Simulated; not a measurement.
# Phonon dispersion of TiS$_{3}$

The calculation used DFT PBE, scalar-relativistic, plane waves, PAW. Cutoff 420 eV, 8×10×4 k-points (Γ-centred), Gaussian smearing of 0.01 eV. No spin polarisation. Phonons by linear response, acoustic sum rule imposed.

Equilibrium structure at this level:
```yaml
crystal:
  lattice:
    - [5.03061, 0.00000, 0.09390]
    - [0.00000, 3.41857, 0.00000]
    - [-0.97300, 0.00000, 9.66091]
  atoms:
    - { symbol: Ti, position: [0.27180, 0.25000, 0.63835] }
    - { symbol: Ti, position: [0.72820, 0.75000, 0.36165] }
    - { symbol: S, position: [0.50012, 0.25000, 0.20611] }
    - { symbol: S, position: [0.49988, 0.75000, 0.79389] }
    - { symbol: S, position: [0.75711, 0.25000, 0.54541] }
    - { symbol: S, position: [0.24289, 0.75000, 0.45459] }
    - { symbol: S, position: [0.90791, 0.25000, 0.20659] }
    - { symbol: S, position: [0.09209, 0.75000, 0.79341] }
```

It was relaxed at this level from a measured cell (COD). The q mesh is coarse, so values between its points are rough. No dispersion correction is applied, so modes and constants that involve weak contacts between layers, chains or molecules come out too soft.

Force constants from linear response on a 1×2×1 q mesh.

Question: Is the structure dynamically stable on the q mesh?

Answer: Yes, on this mesh: no mode is imaginary. Between the mesh points the interpolation dips to 19i cm⁻¹.

Question: Give the frequencies (cm⁻¹) at the zone-boundary points of high symmetry (interpolated where a point lies off the q mesh).

Answer:
```tsv
point	q	frequencies
Z	0.000 0.500 0.000	61 61 147 147 155 155 182 182 194 194 236 236 264 264 280 280 285 285 303 303 353 353 530 530
D	0.000 0.500 0.500	61 61 147 147 156 156 182 182 194 194 236 236 264 264 280 280 285 285 303 303 353 353 530 530
B	0.000 0.000 0.500	14i 12i 8 68 73 82 90 106 109 156 190 197 201 253 254 269 284 290 292 317 351 384 544 545
A	-0.500 0.000 0.500	46 49 75 77 83 84 104 105 126 128 198 198 228 228 249 250 286 287 303 304 368 368 544 545
E	-0.500 0.500 0.500	56 56 159 159 164 164 182 182 194 194 246 246 260 260 275 275 275 275 304 304 351 351 530 530
C2	-0.500 0.500 0.000	56 56 159 159 164 164 182 182 194 194 246 246 260 260 275 275 275 275 304 304 351 351 530 530
Y2	-0.500 0.000 0.000	45 48 72 74 86 86 104 104 127 129 198 198 228 228 249 250 286 287 304 304 368 368 544 545
```

Run time: the PBE phonon run behind this needed 20 min of wall time on one thread of Intel Xeon Platinum 8488C (Sapphire Rapids), with a peak memory of 1.8 GiB. Launch command: `dft run input.yaml --threads 1 --pin off --max-ram 2560MiB --backend cpu --events-out ev --progress --plain --runs-dir out`. The host was shared, so the time is rough. The program was a development build.
